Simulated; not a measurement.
# HgSe (Fm-3m) in the unnamed code: notebook

One crystal, HgSe, is run at these levels: HSE06; tasks: single point, equation of state.

All numbers are computed with the unnamed code; they aren't measurements. Logs are shortened: lines on timing, memory, paths and dates and some standing lists are left out, and cuts for length are marked.

**1. Starting point**

The structure is cubic, space group Fm-3m (No. 225). The conventional cell has a = 5.809 Å, b = 5.809 Å, c = 5.809 Å, α = 90.00°, β = 90.00°, γ = 90.00°. Hg (site symmetry m-3m) is surrounded by 6 Se at 2.90 Å. Se (site symmetry m-3m) is surrounded by 6 Hg at 2.90 Å.

Measurements of this composition are mostly on another form, of space group No. 216.

**2. Single point, HSE06, 23.04 Å³/atom (volume scaled by 0.94)**

Contents of input:

```
crystal:
  lattice:
    - [0.0, 2.8453175664, 2.8453175664]
    - [2.8453175664, 0.0, 2.8453175664]
    - [2.8453175664, 2.8453175664, 0.0]
  atoms:
    - { symbol: Hg, position: [0.0, 0.0, 0.0] }
    - { symbol: Se, position: [0.5, 0.5, 0.5] }
hamiltonian:
  xc: hse06
  pseudopotentials: { kind: paw }
kpoints:
  mp_grid: { grid: [6, 6, 6] }
scf:
  occupations: { method: fermi_dirac, width: 0.05 }
output:
  forces: true
  stress: true
  eigenvalues: true
```

Potentials or basis: unnamed-code PAW.

Standard output:

```text
Warning: output.stress: scf.convergence.dr2_threshold = 1e-7 eV (the SCF's general default) is looser than the 2e-10 eV advised for a printed stress (1e-10 eV for each atom of the cell: 2). What an SCF threshold leaves in a stress goes as its square root, and in the free energy as the threshold itself, and one threshold admits the most on a small cell: of the crystals measured, under no hybrid functional and no lock of the moments, on runs that ended without the residual-converged pass, on stresses that held no estimate of that error, the worst erred by over 100 MPa in a component at 1e-7 eV an atom and by under 5 at 1e-10. Set scf.convergence.dr2_threshold to 2e-10 eV or tighter. The threshold is an SCF's pass mark: one that does not reach it within its budget of iterations ends unconverged, or closes short of it on a stop that the run arms, and scf.convergence.dr2_threshold's page says what that costs each kind of run
Warning: output.stress: scf.exx.energy_threshold = 1e-6 eV is looser than the 2e-8 eV advised for a stress under a hybrid functional (1e-8 eV for each atom of the cell: 2). Every SCF of the exchange loop can meet its threshold on dr2 while the loop round them stops early: no threshold on dr2 bounds what that leaves in the stress. Set scf.exx.energy_threshold to 2e-8 eV or tighter. The threshold is the loop's pass mark: a loop that does not reach it within its budget of cycles ends unconverged, and scf.exx.energy_threshold's page has the law
GPUs: using 1 of 1 available (devices: 1).
Engine: dft, x86_64-unknown-linux-gnu
Pseudopotentials: kind: paw
Pseudopotential: Hg, paw, valence charge 20, recommended cutoff 420 eV (normal), Hg.paw
Pseudopotential: Se, paw, valence charge 16, recommended cutoff 420 eV (normal), Se.paw
Functional definition: HSE06
  parameter a = 0.25
  parameter omega = 0.11/bohr
  exchange = pbe_x - a*pbe_x_sr(omega) + a*exact_x_sr(omega)
  correlation = pbe_c
device memory: the entry about to start is reckoned to put 0.5 GiB on a device that reports 57.5 GiB free (of which the cap on the GPU budget leaves the run 18.0 GiB)
GPU FFT provider: cuFFT
GPU libraries: cuBLAS 13.8.2, cuFFT 12.4.0, cuSOLVER 12.3.4
Crystal: 2 atoms, lattice volume = 46.070 Å³
Basis set: ecut = 420 eV, 893 PW (Γ), exchange–correlation on 54×54×54 points (8 copies of the dense FFT grid, shifted against one another)
Bands: 22, of which v1, the nominal top of the filled ones, is band 18 counted from 1 (17 counted from 0)
Symmetry: 48 space group operations
Space group: Fm-3m (ITA 225), of the structure as read, at distance tolerance 3.6e-5 Å
k-points: 16 of 216
Non-local potential: Hg, projectors of the file, l = 0: 3, l = 1: 2, l = 2: 2, l = 3: 1
Non-local potential: Se, projectors of the file, l = 0: 2, l = 1: 2, l = 2: 3, l = 3: 1
PAW form: soft (Blöchl's): semilocal exchange-correlation on the pseudo side does not see the compensation charge
PAW frozen core: Hg, regenerated for the run's functional, and the local potential with it (the file was generated under x = pbe(κ = 0.804, μ = 0.2195149727645171), c = pbe(β = 0.06672455060314922))
PAW frozen core: Se, regenerated for the run's functional, and the local potential with it (the file was generated under x = pbe(κ = 0.804, μ = 0.2195149727645171), c = pbe(β = 0.06672455060314922))
PAW one-centre angular grid: Hg, 590 points (default); XC on 64 Gauss nodes
PAW one-centre angular grid: Se, 590 points (default); XC on 64 Gauss nodes
Initial density: superposition of atomic densities (neutral atoms: chi_scale 0, normalization atom), corrected by the library's trained network
Initial wavefunctions: pseudopotential atomic-orbital guess
GPU buffer pool allocated for 19683 grid points (all kernels)
GPU transforms: local potential and band sums: pruned to the plane-wave sphere, on 25×27×27
Functional: x = pbe(κ = 0.804, μ = 0.2195149727645171), c = pbe(β = 0.06672455060314922), warm-up for x = pbe(κ = 0.804, μ = 0.2195149727645171) + 0.25 (exact − pbe) at short range (hse, ω = 0.20786987370883472 Å⁻¹), c = pbe(β = 0.06672455060314922); HSE06 as pw.x's `hse` composes it (authors' and Libxc's form: `xc: wpbeh`)
SCF iter   1: F=—  HF=-19282.615581 eV  |F-HF|=—  |Δ(HF+E_count)|=         —  Δρ=4.95e-3  dr2=1.33e-2  ethr=1.77e-3  ⟨swp⟩=7.1  Hψ=1395  notcnv=0
preconditioner: auto → Kerker (q_TF=auto, 2.618 Å⁻¹)  [metal: Δε(μ)=0.092 eV  Ē_g=11.360 eV  σ=0.050 eV  W_gap=0.40  n_scr=14 (ndim 8)  ℏωp=23.2 eV  f_vac=0.027  D(μ)=1.47/eV (n_scr^D=14)]
SCF iter   2: F=—  HF=-19282.612206 eV  |F-HF|=—  |Δ(HF+E_count)|=   3.37e-3  Δρ=2.49e-3  dr2=4.08e-3  ethr=3.68e-5  ⟨swp⟩=3.1  Hψ=732  notcnv=0  defer=1
iter 3 solved again at ethr=9.82e-7 eV; its pass at ethr=1.13e-5 eV (dr2=3.53e-4 eV) is discarded
SCF iter   3: F=—  HF=-19282.611082 eV  |F-HF|=—  |Δ(HF+E_count)|=   1.12e-3  Δρ=6.61e-4  dr2=3.51e-4  ethr=9.82e-7  ⟨swp⟩=3.3  Hψ=1421  notcnv=0
SCF iter   4: F=—  HF=-19282.611004 eV  |F-HF|=—  |Δ(HF+E_count)|=   7.86e-5  Δρ=2.66e-4  dr2=1.30e-5  ethr=9.74e-7  ⟨swp⟩=3.0  Hψ=708  notcnv=0
SCF iter   5: F=—  HF=-19282.611012 eV  |F-HF|=—  |Δ(HF+E_count)|=   8.46e-6  Δρ=7.49e-5  dr2=1.28e-6  ethr=3.61e-8  ⟨swp⟩=3.9  Hψ=823  notcnv=0
SCF iter   6: F=—  HF=-19282.611013 eV  |F-HF|=—  |Δ(HF+E_count)|=   1.32e-6  Δρ=1.30e-5  dr2=5.01e-8  ethr=3.57e-9  ⟨swp⟩=3.0  Hψ=745  notcnv=0
SCF iter   7: F=—  HF=-19282.611014 eV  |F-HF|=—  |Δ(HF+E_count)|=   7.58e-8  Δρ=2.70e-6  dr2=2.55e-9  ethr=1.39e-10  ⟨swp⟩=3.9  Hψ=903  notcnv=0
SCF iter   8: F=-19282.611014 eV  HF=-19282.611014 eV  |F-HF|=1.96e-10  |Δ(HF+E_count)|=   1.71e-9  Δρ=5.89e-7  dr2=2.18e-10  ethr=7.09e-12  ⟨swp⟩=3.9  Hψ=845  notcnv=0
SCF 1 converged in 8 iterations: F = -19282.611014 eV  dr2 = 2.18e-10
device memory: the entry about to start is reckoned to put 1.1 GiB on a device that reports 57.0 GiB free (of which the cap on the GPU budget leaves the run 18.0 GiB)
GPU FFT provider: cuFFT
GPU libraries: cuBLAS 13.8.2, cuFFT 12.4.0, cuSOLVER 12.3.4
Initial density: handed on by an earlier stage of this run
Initial wavefunctions: those handed on with the density
GPU buffer pool allocated for 19683 grid points (all kernels)
GPU transforms: local potential and band sums: pruned to the plane-wave sphere, on 25×27×27
Functional: x = pbe(κ = 0.804, μ = 0.2195149727645171) + 0.25 (exact − pbe) at short range (hse, ω = 0.20786987370883472 Å⁻¹), c = pbe(β = 0.06672455060314922); HSE06 as pw.x's `hse` composes it (authors' and Libxc's form: `xc: wpbeh`)
Exchange kernel: α = 0.2500, screened, ω = 0.2079 Å⁻¹, Wigner–Seitz truncation, v(0) = 1046.6588 eV·Å³, q-mesh 6×6×6, nearest image of the exchange supercell L = 24.14 Å, pair-density grid 15×15×15, without the augmentation charges, whose exchange is taken in its separable form by FFT convolution over the k-point mesh (sized by the pseudopotential files, 24×24×24 at the most), smooth part of the exact exchange by density-matrix convolution in up to 3.31 GiB of GPU memory as planned if the GPU has room (build and FFT work areas not counted)
Frozen-core exchange: fock
iter 1 solved again at ethr=1.12e-4 eV; its pass at ethr=1.00e-1 eV (dr2=4.04e-2 eV) is discarded
SCF iter   1: F=—  HF=-19287.322704 eV  |F-HF|=—  |Δ(HF+E_count)|=         —  Δρ=1.17e-2  dr2=4.36e-2  ethr=1.12e-4  ⟨swp⟩=4.0  Hψ=1574  notcnv=0
preconditioner: auto → none  [insulator: Δε(μ)=0.146 eV  Ē_g=13.049 eV  σ=0.050 eV  W_gap=0.62  n_scr=14 (ndim 8)  ℏωp=23.2 eV  f_vac=0.027  D(μ)=1.84/eV (n_scr^D=14)]
SCF iter   2: F=—  HF=-19287.305708 eV  |F-HF|=—  |Δ(HF+E_count)|=   1.70e-2  Δρ=4.19e-3  dr2=1.26e-2  ethr=1.10e-4  ⟨swp⟩=3.0  Hψ=990  notcnv=0
preconditioner: auto → Kerker (q_TF=auto, 2.618 Å⁻¹)  [metal: Δε(μ)=0.054 eV  Ē_g=13.000 eV  σ=0.050 eV  W_gap=0.26  n_scr=14 (ndim 8)  ℏωp=23.2 eV  f_vac=0.030  D(μ)=2.54/eV (n_scr^D=26)]
SCF iter   3: F=—  HF=-19287.305145 eV  |F-HF|=—  |Δ(HF+E_count)|=   5.64e-4  Δρ=2.41e-3  dr2=1.13e-2  ethr=8.71e-6  ⟨swp⟩=2.0  Hψ=644  notcnv=0
SCF iter   4: F=—  HF=-19287.330824 eV  |F-HF|=—  |Δ(HF+E_count)|=   2.57e-2  Δρ=2.76e-3  dr2=7.28e-3  ethr=2.60e-6  ⟨swp⟩=3.1  Hψ=813  notcnv=0
SCF iter   5: F=—  HF=-19287.338392 eV  |F-HF|=—  |Δ(HF+E_count)|=   7.57e-3  Δρ=1.66e-3  dr2=2.19e-3  ethr=2.60e-6  ⟨swp⟩=3.8  Hψ=981  notcnv=0
SCF iter   6: F=—  HF=-19287.337714 eV  |F-HF|=—  |Δ(HF+E_count)|=   6.77e-4  Δρ=5.13e-4  dr2=1.97e-4  ethr=2.60e-6  ⟨swp⟩=3.0  Hψ=730  notcnv=0
SCF iter   7: F=-19287.337692 eV  HF=-19287.337700 eV  |F-HF|=8.76e-6  |Δ(HF+E_count)|=   1.40e-5  Δρ=1.93e-4  dr2=2.14e-5  ethr=5.32e-7  ⟨swp⟩=3.0  Hψ=737  notcnv=0
SCF 2 stopped early in 7 iterations: F = -19287.337692 eV  dr2 = 2.14e-5
hybrid outer 1: dexx = +4.484e-2 eV, tail = 2.41e-4 eV
GPU FFT provider: cuFFT
GPU libraries: cuBLAS 13.8.2, cuFFT 12.4.0, cuSOLVER 12.3.4
GPU buffer pool allocated for 19683 grid points (all kernels)
GPU transforms: local potential and band sums: pruned to the plane-wave sphere, on 25×27×27
Exchange kernel: α = 0.2500, screened, ω = 0.2079 Å⁻¹, Wigner–Seitz truncation, v(0) = 1046.6588 eV·Å³, q-mesh 6×6×6, nearest image of the exchange supercell L = 24.14 Å, pair-density grid 15×15×15, without the augmentation charges, whose exchange is taken in its separable form by FFT convolution over the k-point mesh (sized by the pseudopotential files, 24×24×24 at the most), smooth part of the exact exchange by density-matrix convolution in up to 3.31 GiB of GPU memory as planned if the GPU has room (build and FFT work areas not counted)
Frozen-core exchange: fock
SCF iter   1: F=—  HF=-19287.337669 eV  |F-HF|=—  |Δ(HF+E_count)|=         —  Δρ=1.11e-4  dr2=6.49e-6  ethr=3.35e-6  ⟨swp⟩=3.2  Hψ=771  notcnv=0
preconditioner: auto → none  [insulator: Δε(μ)=0.165 eV  Ē_g=13.046 eV  σ=0.050 eV  W_gap=0.58  n_scr=14 (ndim 8)  ℏωp=23.2 eV  f_vac=0.030  D(μ)=1.11/eV (n_scr^D=8)]
SCF iter   2: F=—  HF=-19287.337670 eV  |F-HF|=—  |Δ(HF+E_count)|=   1.75e-6  Δρ=4.14e-5  dr2=7.51e-7  ethr=1.77e-8  ⟨swp⟩=4.0  Hψ=927  notcnv=0
SCF iter   3: F=—  HF=-19287.337671 eV  |F-HF|=—  |Δ(HF+E_count)|=   2.01e-7  Δρ=2.16e-5  dr2=1.40e-7  ethr=1.88e-9  ⟨swp⟩=3.2  Hψ=848  notcnv=0
SCF iter   4: F=—  HF=-19287.337671 eV  |F-HF|=—  |Δ(HF+E_count)|=   5.13e-8  Δρ=9.09e-6  dr2=3.92e-8  ethr=3.85e-10  ⟨swp⟩=3.1  Hψ=758  notcnv=0
SCF iter   5: F=-19287.337671 eV  HF=-19287.337671 eV  |F-HF|=1.62e-9  |Δ(HF+E_count)|=   3.86e-9  Δρ=2.42e-6  dr2=3.83e-9  ethr=1.07e-10  ⟨swp⟩=3.4  Hψ=765  notcnv=0
SCF 3 converged in 5 iterations: F = -19287.337671 eV  dr2 = 3.83e-9
  Residual-converged pass: ⟨swp⟩=2.9  Hψ=733  notcnv=0  max |occ|·‖R‖ = 2.4e-6 eV (tolerance 2.4e-6 eV)  dr2=3.75e-9  dr2_onsite=4.12e-10  max |Δocc| = 1.2e-11
hybrid outer 2: dexx = +1.114e-6 eV, tail = 5.56e-8 eV, Δε = 7.24e-3 eV (about 2.02e-4 eV left of the loop's levels)
hybrid SCF converged: 2 outer / 12 inner (+8 warm-up), last move |dexx| = 1.11e-6 eV, tail = 5.56e-8 eV
Stability not checked: this state was not tested for a lower state beside it, because the functional holds exact exchange (a hybrid, or Hartree-Fock), whose exchange loop this test does not read (fock_operator; see scf.lower_state_search)
Free energy (F): -19287.337671 eV
Frozen-core exchange: fock
Harris-Foulkes:  -19287.337671 eV  (|F-HF|=1.62e-9)
Internal energy: -19287.327863 eV  (E = F + TS)
E sigma→0 (E₀):  -19287.332767 eV
Entropy (-TS):   -0.009808 eV (-4.904 meV/atom)
Fermi energy:    11.633833 eV
--- Per-component energies (eV) ---
  E_band       = -858.921329
  E_kinetic    = 720.529883
  E_local      = -4854.768313  (includes V_loc(G=0)·N_el)
  E_nonlocal   = -519.716685
  E_hartree    = 2240.099806
  E_xc         = -258.924115
  E_vxc        = -285.588273  (∫ρ·V_xc dr)
  E_exx        = -145.915344  (= α·E_x^exact, valence–valence)
  E_paw        = -11778.019387  (= ΣΔE_a)
  E_vpaw       = -107.749814  (= ΣTr[D̂ρ^β])
  E_aug_tail   = 0.000366  (compensation charges beyond the density's cutoff)
  E_ewald      = -4687.711001
  E_core_change = -2.903073  (= ΣΔE_core)
  E_smearing   = -0.009808  (= −TS)
  E_closure    = 0.000000  (closes the sum)
  Σ components = -19287.337671   (vs F -19287.337671, Δ=0.00e0)
--- Forces (eV/Å), atoms counted from 1 ---
  atom   1  Hg     0.00000000     0.00000000     0.00000000
  atom   2  Se    -0.00000000    -0.00000000    -0.00000000
  max |Σ_I F_I| component: 1.08e-27 eV/Å
--- Stress (GPa, compression-positive) ---
        1.839805       0.000000       0.000000
        0.000000       1.839805      -0.000000
        0.000000       0.000000       1.839805
  P = ⅓ Tr σ = 1.8398 GPa (18.398 kbar)
--- Band table (eV; the first three rows and the last of 16) ---
  k-point 0: bands = ["-107.8347", "-55.0502", "-55.0502", "-55.0502", "-39.6917", "-39.6917", "-39.6873", "-39.6873", "-39.6873", "-3.4900", "3.6987", "3.6987", "3.7352", "3.7352", "3.7352", "10.2731", "10.2731", "10.2731", "10.8575", "21.5751", "21.5751", "21.5751"]
  k-point 1: bands = ["-107.8347", "-55.0503", "-55.0502", "-55.0502", "-39.6916", "-39.6916", "-39.6873", "-39.6873", "-39.6873", "-3.2356", "3.5594", "3.5594", "3.6766", "3.8003", "3.8003", "7.8997", "10.5904", "10.5904", "13.2660", "19.0940", "20.2119", "20.2119"]
  k-point 2: bands = ["-107.8347", "-55.0506", "-55.0502", "-55.0502", "-39.6915", "-39.6915", "-39.6872", "-39.6872", "-39.6872", "-2.6273", "3.2990", "3.2990", "3.3868", "3.9427", "3.9427", "6.0476", "11.2723", "11.2723", "14.8344", "17.4665", "18.1649", "18.1649"]
  k-point 15: bands = ["-107.8347", "-55.0501", "-55.0501", "-55.0500", "-39.6916", "-39.6915", "-39.6873", "-39.6872", "-39.6872", "-2.3415", "3.5152", "3.5924", "3.8655", "4.1186", "4.6049", "7.0643", "7.3803", "8.1707", "12.9890", "18.8895", "19.5132", "20.7878"]
```

Wall time 24 s (1 × NVIDIA H100 80GB HBM3 with 2 threads of AMD EPYC 7R13 (Zen 3), shared host); peak memory 2.5 GiB.

What came out:

| Property | Result |
| --- | --- |
| Free energy | -19287.3377 eV |
| Pressure | 1.8 GPa |
| Band gap on the k mesh | none (metal or under the smearing width) |

Caveat: the PAW data sets come from PBE, with cores solved anew for the run's functional, which leaves a small shift of forces and pressure; the thresholds are loose for stress.

**3. Single point, HSE06, 23.53 Å³/atom (volume scaled by 0.96)**

Changes to input since step 2:

```diff
@@ -2,5 +2,5 @@
   lattice:
-    - [0.0, 2.8453175664, 2.8453175664]
-    - [2.8453175664, 0.0, 2.8453175664]
-    - [2.8453175664, 2.8453175664, 0.0]
+    - [0.0, 2.8653556743, 2.8653556743]
+    - [2.8653556743, 0.0, 2.8653556743]
+    - [2.8653556743, 2.8653556743, 0.0]
   atoms:
@@ -19 +19,5 @@
   eigenvalues: true
+  write_density: true
+  write_potential: true
+  elf: true
+  volumetric_format: npy
```

Potentials or basis: unnamed-code PAW.

It took 25 s on 1 × NVIDIA H100 80GB HBM3 with 2 threads of AMD EPYC 7R13 (Zen 3), shared host; peak memory 2.5 GiB.

Results (log left out):

```yaml
Free_energy: -19287.3444 eV
Pressure: 0.3 GPa
Band_gap_on_the_k_mesh: none (metal or under the smearing width)
```

Caveat: the PAW data sets come from PBE, with cores solved anew for the run's functional, which leaves a small shift of forces and pressure; the thresholds are loose for stress.

**4. Single point, HSE06, 24.02 Å³/atom (volume scaled by 0.98)**

Changes to input since step 3:

```diff
@@ -2,5 +2,5 @@
   lattice:
-    - [0.0, 2.8653556743, 2.8653556743]
-    - [2.8653556743, 0.0, 2.8653556743]
-    - [2.8653556743, 2.8653556743, 0.0]
+    - [0.0, 2.8851173723, 2.8851173723]
+    - [2.8851173723, 0.0, 2.8851173723]
+    - [2.8851173723, 2.8851173723, 0.0]
   atoms:
```

It took 24 s on 1 × NVIDIA H100 80GB HBM3 with 2 threads of AMD EPYC 7R13 (Zen 3), shared host; peak memory 2.5 GiB.

It converged, with:

| Quantity | Value |
| --- | --- |
| Free energy | -19287.3423 eV |
| Pressure | -1.0 GPa |
| Band gap on the k mesh | none (metal or under the smearing width) |

Caveat: the PAW data sets come from PBE, with cores solved anew for the run's functional, which leaves a small shift of forces and pressure; the thresholds are loose for stress.

**5. Single point, HSE06, 24.51 Å³/atom**

Contents of input:

```
crystal:
  lattice:
    - [0.0, 2.904612, 2.904612]
    - [2.904612, 0.0, 2.904612]
    - [2.904612, 2.904612, 0.0]
  atoms:
    - { symbol: Hg, position: [0.0, 0.0, 0.0] }
    - { symbol: Se, position: [0.5, 0.5, 0.5] }
hamiltonian:
  xc: hse06
  pseudopotentials: { kind: paw }
kpoints:
  mp_grid: { grid: [6, 6, 6] }
scf:
  occupations: { method: fermi_dirac, width: 0.05 }
output:
  forces: true
  stress: true
  eigenvalues: true
```

Wall time 26 s (1 × NVIDIA H100 80GB HBM3 with 2 threads of AMD EPYC 7R13 (Zen 3), shared host); peak memory 2.5 GiB.

It converged, with:

* Free energy: -19287.3326 eV
* Pressure: -2.2 GPa
* Band gap on the k mesh: none (metal or under the smearing width)

Caveat: the PAW data sets come from PBE, with cores solved anew for the run's functional, which leaves a small shift of forces and pressure; the thresholds are loose for stress.

**6. Single point, HSE06, 25.00 Å³/atom (volume scaled by 1.02)**

Changes to input since step 5:

```diff
@@ -2,5 +2,5 @@
   lattice:
-    - [0.0, 2.904612, 2.904612]
-    - [2.904612, 0.0, 2.904612]
-    - [2.904612, 2.904612, 0.0]
+    - [0.0, 2.9238484017, 2.9238484017]
+    - [2.9238484017, 0.0, 2.9238484017]
+    - [2.9238484017, 2.9238484017, 0.0]
   atoms:
@@ -19 +19,5 @@
   eigenvalues: true
+  write_density: true
+  write_potential: true
+  elf: true
+  volumetric_format: npy
```

Potentials or basis: unnamed-code PAW.

Run time: 28 s. Hardware: 1 × NVIDIA H100 80GB HBM3 with 2 threads of AMD EPYC 7R13 (Zen 3), shared host; peak memory 2.8 GiB.

The run converged. Its results:

```yaml
Free_energy: -19287.3162 eV
Pressure: -3.2 GPa
Band_gap_on_the_k_mesh: none (metal or under the smearing width)
```

Caveat: the PAW data sets come from PBE, with cores solved anew for the run's functional, which leaves a small shift of forces and pressure; the thresholds are loose for stress.

**7. Single point, HSE06, 25.49 Å³/atom (volume scaled by 1.04)**

Changes to input since step 6:

```diff
@@ -2,5 +2,5 @@
   lattice:
-    - [0.0, 2.9238484017, 2.9238484017]
-    - [2.9238484017, 0.0, 2.9238484017]
-    - [2.9238484017, 2.9238484017, 0.0]
+    - [0.0, 2.9428349622, 2.9428349622]
+    - [2.9428349622, 0.0, 2.9428349622]
+    - [2.9428349622, 2.9428349622, 0.0]
   atoms:
```

Wall time 22 s (1 × NVIDIA H100 80GB HBM3 with 2 threads of AMD EPYC 7R13 (Zen 3), shared host); peak memory 2.8 GiB.

Results (log left out):

```
Free energy            : -19287.2938 eV
Pressure               : -4.1 GPa
Band gap on the k mesh : none (metal or under the smearing width)
```

Caveat: the PAW data sets come from PBE, with cores solved anew for the run's functional, which leaves a small shift of forces and pressure; the thresholds are loose for stress.

**8. Single point, HSE06, 25.98 Å³/atom (volume scaled by 1.06)**

Contents of input:

```
crystal:
  lattice:
    - [0.0, 2.9615796394, 2.9615796394]
    - [2.9615796394, 0.0, 2.9615796394]
    - [2.9615796394, 2.9615796394, 0.0]
  atoms:
    - { symbol: Hg, position: [0.0, 0.0, 0.0] }
    - { symbol: Se, position: [0.5, 0.5, 0.5] }
hamiltonian:
  xc: hse06
  pseudopotentials: { kind: paw }
kpoints:
  mp_grid: { grid: [6, 6, 6] }
scf:
  occupations: { method: fermi_dirac, width: 0.05 }
output:
  forces: true
  stress: true
  eigenvalues: true
```

Wall time 24 s (1 × NVIDIA H100 80GB HBM3 with 2 threads of AMD EPYC 7R13 (Zen 3), shared host); peak memory 2.8 GiB.

The run converged. Its results:

```
Free energy            : -19287.2661 eV
Pressure               : -4.9 GPa
Band gap on the k mesh : none (metal or under the smearing width)
```

Caveat: the PAW data sets come from PBE, with cores solved anew for the run's functional, which leaves a small shift of forces and pressure; the thresholds are loose for stress.

**9. Equation of state, HSE06**

Potentials or basis: unnamed-code PAW.

This step only gathers the single runs of the series.

Results:

```
Equilibrium volume                      : 23.65 Å³/atom
Bulk modulus                            : 66 GPa
Pressure derivative of the bulk modulus : 5.0
```

Energy against volume, from the lowest point:
```
volume (Å³/atom)  energy (meV/atom)
          23.035               3.34
          23.525               0.00
          24.015               1.02
          24.506               5.87
          24.996              14.06
          25.486              25.28
          25.976              39.14
```

Caveat: the PAW data sets were made with another functional, which shifts forces and pressure a little. Spin-orbit coupling is left out, which matters for the levels of Hg.
